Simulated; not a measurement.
The system is NaCNO.

```xyz
4
Lattice="4.3952 -4.7443 0.0000 4.3952 4.7443 0.0000 -4.0968 0.0000 4.4049" Properties=species:S:1:pos:R:3 pbc="T T T"
Na   -1.9060    0.0000    2.5120
O    -0.1623    0.0000    1.1841
N     4.7391    0.0000    3.1716
C     4.6390    0.0000    4.3647
```

The cell comes from a database or a generator and needn't be the stable form of this composition.

| Quantity | Value |
| --- | --- |
| Program | unnamed code |
| Task | single point |
| Functional | PBE |
| Potentials or basis | built-in PAW |
| Cutoff | 420 eV (not typed: the program's choice for these potentials) |
| k mesh | 5 × 5 × 6 |
| Occupations | fermi-dirac, width 0.05 eV |
| Spin | no spin polarisation |

On this cell: pressure -0.2 GPa; largest force 0.277 eV/Å; band gap on the k mesh 3.79 eV, indirect (least direct gap 3.83 eV).

The same run follows on a disturbed copy (atoms moved at random, drawn with an rms of 0.05 Å):

```
Na O N C
1.0
     4.39522   -4.74427    0.00000
     4.39522    4.74427    0.00000
    -4.09684    0.00000    4.40486
Na O N C
1 1 1 1
Direct
  0.03537 0.04433 0.56357
  0.11021 0.10382 0.26787
  0.88088 0.87917 0.72268
  0.98555 0.99062 0.98651
```

What changes?

The energy moves by +14.1 meV/atom; pressure 0.5 GPa; largest force 3.581 eV/Å; band gap on the k mesh 3.89 eV, indirect (least direct gap 3.94 eV).

Forces on the atoms (eV/Å):
```
Na   0.384  0.004 -0.268
O   -0.230  0.287 -1.042
N    0.073  0.175 -2.234
C   -0.227 -0.466  3.544
```

Stress tensor (GPa, compression positive):
```
 0.32  0.01 -0.55
 0.01 -0.15  0.10
-0.55  0.10  1.36
```

Caveats: odd divisions of the mesh miss points on the zone boundary, where band edges often lie, so the gap on the mesh can be too wide.

A k mesh can miss the band edges.

Cost: of two timed runs behind this (PBE single point; inputs of 4 atoms), the shorter took 3 s of wall time and the longer 4.4 s, on 2 threads of Intel Xeon 6975P-C (Granite Rapids). Launch command: `dft run input.yaml --threads 2 --pin off --max-ram 5120MiB --backend cpu --events-out ev --progress --plain --runs-dir out`. The hosts were shared, so the times are rough. The program was a development build.
